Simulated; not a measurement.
TiZn3 under strains and displacements

Computed with DFT PBE, scalar-relativistic, plane waves, PAW.

Cutoff 420 eV; k points 10×10×10 on the computed 4-atom cell (Γ-centred); Gaussian smearing, width 0.10 eV; no spin polarisation.

Reference cell:

```
Ti Zn
1.0
     3.93220    0.00000    0.00000
     0.00000    3.93220    0.00000
     0.00000    0.00000    3.93220
Ti Zn
1 3
Direct
  0.00000 0.00000 0.00000
  0.00000 0.50000 0.50000
  0.50000 0.00000 0.50000
  0.50000 0.50000 0.00000
```

Each variant moves atoms of this cell by the vectors given, if any (Å), and then applies a symmetric strain (tensor components, Cartesian axes). The reference cell isn't relaxed at this level. Energies are per atom at zero smearing, counted from the lowest variant. Pressure is positive in compression.

1. strain (xx yy zz yz xz xy, %) 1.18 1.18 1.18 0.00 0.00 0.00
2. no strain; moves: Ti1 (0.252, 0.181, 0.211)
3. no strain; moves: Zn3 (0.000, 0.225, 0.000)
4. strain (xx yy zz yz xz xy, %) -2.31 -1.07 -1.84 -0.78 0.66 2.00; moves: Ti1 (0.054, -0.044, -0.138); Zn2 (0.070, 0.044, 0.082); Zn3 (-0.054, 0.084, 0.148); Zn4 (-0.071, -0.084, -0.092)
5. strain (xx yy zz yz xz xy, %) 4.33 4.33 4.33 0.00 0.00 0.00

(1) Order the variants by energy, lowest first.

(2) Order them by pressure, highest first.

Spin polarisation was left out, and a magnetic state may lie lower.

Answers

(1) 1 (0.0 meV/atom), 3 (15.5 meV/atom), 5 (67.8 meV/atom), 2 (138.6 meV/atom), 4 (141.1 meV/atom).

(2) 4 (9.59 GPa), 2 (3.34 GPa), 3 (-0.08 GPa), 1 (-3.89 GPa), 5 (-9.81 GPa).

Time and hardware: 5 timed runs behind this (PBE single point; inputs of 4 atoms) took 4.1 to 55 s of wall time each (median 15 s), on one thread (processor not recorded). Launch command: `dft run input.yaml --threads 1 --pin off --max-ram 1331MiB --backend cpu --events-out ev --progress --plain --runs-dir out`. The program was a development build.
